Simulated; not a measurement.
## Relaxing Co2P

All numbers below come from DFT PBE, scalar-relativistic, plane waves, PAW.

The start is a database structure of Co2P, space group Pnma (No. 62).

Input of the last, converged step (default PAW datasets):

```yaml
crystal:
  lattice:
    - [5.5263578204, 0.0, 0.0]
    - [0.0, 3.5055288338, 0.0]
    - [0.0, 0.0, 6.5815939166]
  atoms:
    - { symbol: Co, position: [0.1439385615, 0.75, 0.0655579384], spin: 0.24 }
    - { symbol: Co, position: [0.8560614385, 0.25, 0.9344420616], spin: 0.24 }
    - { symbol: Co, position: [0.3560614385, 0.25, 0.5655579384], spin: 0.24 }
    - { symbol: Co, position: [0.6439385615, 0.75, 0.4344420616], spin: 0.24 }
    - { symbol: Co, position: [0.5322265423, 0.75, 0.8326234508], spin: 0.24 }
    - { symbol: Co, position: [0.4677734577, 0.25, 0.1673765492], spin: 0.24 }
    - { symbol: Co, position: [0.9677734577, 0.25, 0.3326234508], spin: 0.24 }
    - { symbol: Co, position: [0.0322265423, 0.75, 0.6673765492], spin: 0.24 }
    - { symbol: P, position: [0.7512864943, 0.75, 0.120997619] }
    - { symbol: P, position: [0.2487135057, 0.25, 0.879002381] }
    - { symbol: P, position: [0.7487135057, 0.25, 0.620997619] }
    - { symbol: P, position: [0.2512864943, 0.75, 0.379002381] }
basis:
  ecutwfc: 420
kpoints:
  mp_grid: { grid: [8, 10, 6] }
hamiltonian:
  xc: pbe
scf:
  occupations: { method: gaussian, width: 0.1 }
output:
  forces: true
  stress: true
  eigenvalues: true
  populations: true
magnetization:
  spin_polarized: true
relax:
  adjacent_minimum: "off"
  f_tol: 0.01
  max_steps: 80
  cell: { stress_tol: 0.05 }
```

Launched as:

```bash
dft run input.yaml --threads 4 --pin off --max-ram 8192MiB --backend cpu --events-out ev --progress --plain --runs-dir out
```

It took 5.7 min on 4 threads of Arm Neoverse V1, with other jobs on the host, peak memory 2.1 GiB.

End of the output:

```
--- Stress (GPa, compression-positive) ---
       -0.005918       0.000000       0.000000
        0.000000      -0.007479       0.000000
        0.000000       0.000000       0.004604
  P = ⅓ Tr σ = -0.0029 GPa (-0.029 kbar)
  k-point 0 ↑: bands = ["-76.8645", "-76.8636", "-76.8473", "-76.8472", "-76.6731", "-76.6723", "-76.6706", "-76.6692", "-40.2775", "-40.2703", "-40.2584", "-40.2583", "-40.1885", "-40.1802", "-40.1698", "-40.1568", "-40.1428", "-40.1411", "-40.1171", "-40.1104", "-40.0978", "-40.0766", "-40.0755", "-40.0582", "-39.9501", "-39.9436", "-39.9436", "-39.9379", "-39.9293", "-39.9250", "-39.9243", "-39.9237", "3.7766", "5.9495", "6.0651", "6.3701", "10.2886", "10.8496", "11.5667", "12.0021", "12.6343", "13.1660", "13.1934", "13.2873", "13.3778", "13.6776", "13.9146", "14.1595", "14.4966", "14.8854", "14.9965", "15.2559", "15.3659", "15.3710", "15.5229", "15.5667", "15.8456", "16.0211", "16.0295", "16.0687", "16.1861", "16.2232", "16.5314", "16.6376", "16.6943", "16.7147", "16.7337", "16.9948", "17.0676", "17.0676", "17.4416", "17.4593", "17.5689", "17.5971", "17.6137", "17.6405", "17.7709", "17.8349", "17.9714", "18.2926", "18.5325", "18.8281", "20.1992", "21.0985", "21.2304", "21.5955", "21.6767", "21.9011", "22.2777", "22.3695", "23.4109", "23.7634", "24.1735", "24.5666", "25.1455"]
  k-point 1 ↑: bands = ["-76.8644", "-76.8636", "-76.8473", "-76.8472", "-76.6731", "-76.6724", "-76.6704", "-76.6692", "-40.2771", "-40.2708", "-40.2584", "-40.2584", "-40.1880", "-40.1808", "-40.1693", "-40.1581", "-40.1422", "-40.1406", "-40.1166", "-40.1108", "-40.0968", "-40.0810", "-40.0715", "-40.0589", "-39.9494", "-39.9437", "-39.9434", "-39.9385", "-39.9288", "-39.9251", "-39.9246", "-39.9240", "3.8576", "5.4972", "6.3784", "6.3985", "10.3668", "10.9952", "11.6462", "11.8055", "12.5459", "13.1180", "13.1409", "13.3153", "13.3456", "13.7749", "13.9374", "14.2858", "14.3848", "14.8742", "14.9705", "15.2237", "15.4172", "15.4592", "15.4959", "15.5613", "15.7779", "15.8799", "16.0228", "16.1409", "16.1906", "16.2346", "16.4821", "16.4961", "16.6878", "16.7653", "16.9051", "17.0151", "17.0338", "17.1910", "17.3958", "17.4633", "17.5510", "17.5676", "17.6788", "17.7141", "17.7209", "17.8118", "18.1389", "18.1618", "18.7449", "18.7597", "19.9481", "20.4935", "21.5407", "21.5507", "21.6140", "21.6180", "22.5631", "22.8595", "23.3976", "23.7779", "24.2014", "24.6626", "25.3168"]
  k-point 2 ↑: bands = ["-76.8642", "-76.8638", "-76.8473", "-76.8472", "-76.6730", "-76.6727", "-76.6701", "-76.6694", "-40.2758", "-40.2723", "-40.2585", "-40.2585", "-40.1865", "-40.1824", "-40.1675", "-40.1612", "-40.1409", "-40.1399", "-40.1153", "-40.1120", "-40.0943", "-40.0859", "-40.0673", "-40.0608", "-39.9476", "-39.9442", "-39.9426", "-39.9399", "-39.9277", "-39.9256", "-39.9252", "-39.9247", "4.0954", "4.9593", "6.4705", "6.5427", "10.5953", "11.3874", "11.3914", "11.8797", "12.2813", "12.7611", "13.1244", "13.2677", "13.5229", "13.9203", "13.9738", "14.1058", "14.6385", "14.9253", "14.9509", "15.1384", "15.2887", "15.4792", "15.5130", "15.6856", "15.7134", "15.7387", "15.8294", "16.1342", "16.3224", "16.3487", "16.3646", "16.4033", "16.6989", "16.8445", "16.8899", "17.0305", "17.1717", "17.3925", "17.4311", "17.4334", "17.5160", "17.5270", "17.6799", "17.7267", "17.7743", "17.8405", "17.9890", "18.4547", "18.5207", "19.1783", "19.7613", "19.8150", "21.0136", "21.1874", "21.6786", "21.7711", "22.9540", "23.3568", "23.4471", "23.7751", "24.8123", "25.0022", "25.3741"]
  k-point 119 ↓: bands = ["-76.6672", "-76.6672", "-76.6672", "-76.6672", "-76.3932", "-76.3932", "-76.3932", "-76.3932", "-40.0762", "-40.0762", "-40.0762", "-40.0762", "-40.0001", "-40.0001", "-40.0001", "-40.0001", "-39.9363", "-39.9363", "-39.9363", "-39.9363", "-39.8077", "-39.8077", "-39.8077", "-39.8077", "-39.6835", "-39.6835", "-39.6835", "-39.6835", "-39.6512", "-39.6512", "-39.6512", "-39.6512", "6.3457", "6.3457", "6.3457", "6.3457", "10.5274", "10.5274", "10.5274", "10.5274", "13.0033", "13.0033", "13.0033", "13.0033", "13.6099", "13.6099", "13.6099", "13.6099", "15.0549", "15.0549", "15.0549", "15.0549", "15.4856", "15.4856", "15.4856", "15.4856", "15.9137", "15.9137", "15.9137", "15.9137", "16.5676", "16.5676", "16.5676", "16.5676", "17.0854", "17.0854", "17.0854", "17.0854", "17.1202", "17.1202", "17.1202", "17.1202", "17.9177", "17.9177", "17.9177", "17.9177", "18.1647", "18.1647", "18.1647", "18.1647", "19.6650", "19.6650", "19.6650", "19.6650", "20.5488", "20.5488", "20.5488", "20.5488", "22.5336", "22.5336", "22.5336", "22.5336", "24.0483", "24.0483", "24.0483"]
--- Relaxed structure (3 steps of the walk, 3 accepted, 1 SCFs on fresh bases) ---
  F+E_penalty+E_count = -44038.20763520 eV   max|allowed force component| = 3.284e-3 eV/Å   (the final SCF, on the basis selected at the relaxed cell)
  cell:  # Å, volume = 127.4483 Å³
    - [5.518677, 0.0, 0.0]
    - [0.0, 3.507487, 0.0]
    - [0.0, 0.0, 6.584199]
  atoms:
    - { symbol: Co, position: [0.144093, 0.750000, 0.065601] }
    - { symbol: Co, position: [0.855907, 0.25, 0.934399] }
    - { symbol: Co, position: [0.355907, 0.25, 0.565601] }
    - { symbol: Co, position: [0.644093, 0.750000, 0.434399] }
    - { symbol: Co, position: [0.532119, 0.750000, 0.832527] }
    - { symbol: Co, position: [0.467881, 0.25, 0.167473] }
    - { symbol: Co, position: [0.967881, 0.25, 0.332527] }
    - { symbol: Co, position: [0.032119, 0.750000, 0.667473] }
    - { symbol: P, position: [0.751076, 0.750000, 0.120917] }
    - { symbol: P, position: [0.248924, 0.25, 0.879083] }
    - { symbol: P, position: [0.748924, 0.25, 0.620917] }
    - { symbol: P, position: [0.251076, 0.750000, 0.379083] }
--- Löwdin populations: 12 sites ---
  site symbol q [e]    m [muB]
     0     Co     16.6969     0.1550
     1     Co     16.6969     0.1550
     2     Co     16.6969     0.1550
     3     Co     16.6969     0.1550
     4     Co     16.6329     0.2324
     5     Co     16.6329     0.2324
     6     Co     16.6329     0.2324
     7     Co     16.6329     0.2324
     8      P      5.1205    -0.0091
     9      P      5.1205    -0.0091
    10      P      5.1205    -0.0091
    11      P      5.1205    -0.0091
  spilling = 0.014093 (of n_electrons = 156.000000)
```

Absolute energies hang on the potentials; compare differences alone.

The result has space group Pnma (No. 62). Co on Wyckoff site c (4 atoms of the primitive cell) has 4 P at 2.15–2.22 Å and 8 Co at 2.52–2.69 Å; Co on Wyckoff site c (4 atoms of the primitive cell) is coordinated by 3 P at 2.25–2.37 Å, 2 P at 2.54 Å and 10 Co at 2.59–2.97 Å; around P lie 7 Co at 2.15–2.37 Å and 2 Co at 2.54 Å.

Against the elements it lies at -0.52 eV/atom. Energies over the elements count from the elements' standard structures at the same level, with no empirical corrections.

The k mesh leaves about 4 meV/atom of noise in metals.

A structure relaxed within its symmetry needn't be a true minimum.